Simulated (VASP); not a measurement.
# Equation of state: assorted systems

PBE, VASP 6.6.1. Volumes (times the given one): 0.91, 0.94, 0.97, 1, 1.03, 1.06, 1.09. Cutoff, mesh and other numerical settings are chosen for each system.

| System | Space group | Equilibrium volume (Å³/atom) | Bulk modulus (GPa) | Pressure derivative of the modulus | Volume at zero printed pressure (Å³/atom) |
|---|---|---|---|---|---|
| Y | P6_3/mmc | 32.768 | 40.6 | 2.6 | 32.753 |
| In | I4/mmm | 27.559 | 34.6 | 5.2 | 27.541 |
| InPd | Pm-3m | 18.074 | 107.3 | 6.6 | 18.071 |
| Lu | P6_3/mmc | 29.190 | 46.8 | 3.8 | 29.171 |
| Hf | P6_3/mmc | 22.443 | 107.5 | 3.5 | 22.439 |
| Al₂Pt | Fm-3m | 17.498 | 129.2 | 4.5 | 17.498 |
| Bi | R-3m | 36.741 | 42.9 | 4.6 | 36.743 |

Limits: noted for Y, In, Lu, Hf, Bi: every volume keeps the cell's shape and the atoms' fractional positions, so the modulus is that of a clamped cell, stiffer than the relaxed one, above all in layered crystals.

## Input for Lu (P6_3/mmc)

INCAR:
```
GGA = PE
ISMEAR = 1
SIGMA = 0.05
LWAVE = F
LCHARG = F
ISIF = 2
NSW = 0
PREC = Accurate
LASPH = T
LREAL = F
ALGO = Normal
EDIFF = 1E-7
NELM = 120
GGA_COMPAT = F
ENCUT = 680
KPAR = 8
```

KPOINTS:
```
Automatic mesh
0
Gamma
  14 14 8
  0 0 0
```

POSCAR.step1:
```
Lu
1.0
    3.3946864407      0.0000000000      0.0000000000
   -1.6973432204      2.9398846956      0.0000000000
    0.0000000000      0.0000000000      5.3791113482
Lu
2
Direct
    0.6666666667      0.3333333333      0.7500000000
    0.3333333333      0.6666666667      0.2500000000
```

POSCAR.step2:
```
Lu
1.0
    3.4315880974      0.0000000000      0.0000000000
   -1.7157940487      2.9718424677      0.0000000000
    0.0000000000      0.0000000000      5.4375845309
Lu
2
Direct
    0.6666666667      0.3333333333      0.7500000000
    0.3333333333      0.6666666667      0.2500000000
```

POSCAR.step3:
```
Lu
1.0
    3.4677127321      0.0000000000      0.0000000000
   -1.7338563660      3.0031273190      0.0000000000
    0.0000000000      0.0000000000      5.4948264693
Lu
2
Direct
    0.6666666667      0.3333333333      0.7500000000
    0.3333333333      0.6666666667      0.2500000000
```

POSCAR.step4:
```
Lu
1.0
    3.5031000000      0.0000000000      0.0000000000
   -1.7515500000      3.0337735920      0.0000000000
    0.0000000000      0.0000000000      5.5509000000
Lu
2
Direct
    0.6666666667      0.3333333333      0.7500000000
    0.3333333333      0.6666666667      0.2500000000
```

POSCAR.step5:
```
Lu
1.0
    3.5377864142      0.0000000000      0.0000000000
   -1.7688932071      3.0638129079      0.0000000000
    0.0000000000      0.0000000000      5.6058629804
Lu
2
Direct
    0.6666666667      0.3333333333      0.7500000000
    0.3333333333      0.6666666667      0.2500000000
```

POSCAR.step6:
```
Lu
1.0
    3.5718056782      0.0000000000      0.0000000000
   -1.7859028391      3.0932744547      0.0000000000
    0.0000000000      0.0000000000      5.6597688160
Lu
2
Direct
    0.6666666667      0.3333333333      0.7500000000
    0.3333333333      0.6666666667      0.2500000000
```

POSCAR.step7:
```
Lu
1.0
    3.6051889746      0.0000000000      0.0000000000
   -1.8025944873      3.1221852375      0.0000000000
    0.0000000000      0.0000000000      5.7126669177
Lu
2
Direct
    0.6666666667      0.3333333333      0.7500000000
    0.3333333333      0.6666666667      0.2500000000
```

Commands (each step's output is kept before the next begins):
```
cat potpaw_PBE.64/Lu/POTCAR > POTCAR
cp POSCAR.step1 POSCAR
mpirun -np 8 vasp_std > vasp.out
cp POSCAR.step2 POSCAR
mpirun -np 8 vasp_std > vasp.out
cp POSCAR.step3 POSCAR
mpirun -np 8 vasp_std > vasp.out
cp POSCAR.step4 POSCAR
mpirun -np 8 vasp_std > vasp.out
cp POSCAR.step5 POSCAR
mpirun -np 8 vasp_std > vasp.out
cp POSCAR.step6 POSCAR
mpirun -np 8 vasp_std > vasp.out
cp POSCAR.step7 POSCAR
mpirun -np 8 vasp_std > vasp.out
```

Run times: 7 timed runs behind this (PBE equation of state) took 74 s to 4.9 min of wall time each (median 2.6 min), on 2 to 8 MPI ranks of various AMD EPYC and Intel Xeon processors. The hosts were shared with other jobs.
